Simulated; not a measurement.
Runs of the program on Cs2InAgCl6. Symmetry: Fm-3m, No. 225, cubic system. The conventional cell has a = 10.469 Å, b = 10.469 Å, c = 10.469 Å, α = 90.00°, β = 90.00°, γ = 90.00°. Cs (site symmetry -43m) has 12 Cl at 3.70 Å as nearest neighbours. Around In (site symmetry m-3m) lie 6 Cl at 2.51 Å. Around Ag (site symmetry m-3m) lie 6 Cl at 2.72 Å. Around Cl (site symmetry 4mm) lie 1 In at 2.51 Å and 1 Ag at 2.72 Å.

| level | U | hubbard projectors | double counting | gap on the mesh (eV) | pressure (GPa) | largest force (eV/Å) |
| --- | --- | --- | --- | --- | --- | --- |
| PBEsol+U | Ag d U = 8 eV | ortho-atomic (the default) | fll (the default) | 1.85 | (b) | 0.14 |
| PBEsol+U | Ag d U = 5 eV | ortho-atomic (the default) | fll (the default) | 1.66 | -0.1 | 0.19 |
| PBEsol+U | Ag d U = 3 eV | ortho-atomic (the default) | fll (the default) | 1.47 | -0.2 | 0.23 |
| PBEsol | - | - | - | (a) | -0.3 | 0.32 |
| PBEsol+U | Ag d U = 4 eV | ortho-atomic (the default) | fll (the default) | 1.57 | -0.1 | 0.21 |

Alike in all rows: task single point; potentials or basis built-in PAW; no spin polarisation; cell as given; k mesh 4 × 4 × 4; cutoff (eV) 420; smearing fermi-dirac 0.05 eV.

Question: Estimate the missing entries.

Answer: (a) 1.04; (b) 0.0.

Caveats: spin-orbit coupling is left out, which moves the levels of the heavy elements; the PAW data sets come from PBE, with cores solved anew for the run's functional, which leaves a small shift of forces and pressure.

A k mesh can miss the band edges, and the runs leave out spin-orbit coupling on Ag, Cs, In.

Wall times with 10 atoms in the input: PBEsol single point, 3.1 s; PBEsol+U single point (4 runs), 4.3 to 4.8 s each. They ran on 4 threads of Arm Neoverse V1. Launch command: `dft run input.yaml --threads 4 --pin off --max-ram 11264MiB --backend cpu --events-out ev --progress --plain --runs-dir out`. Each time covers all that its run computed. The hosts were shared with other jobs. The program was a development build.
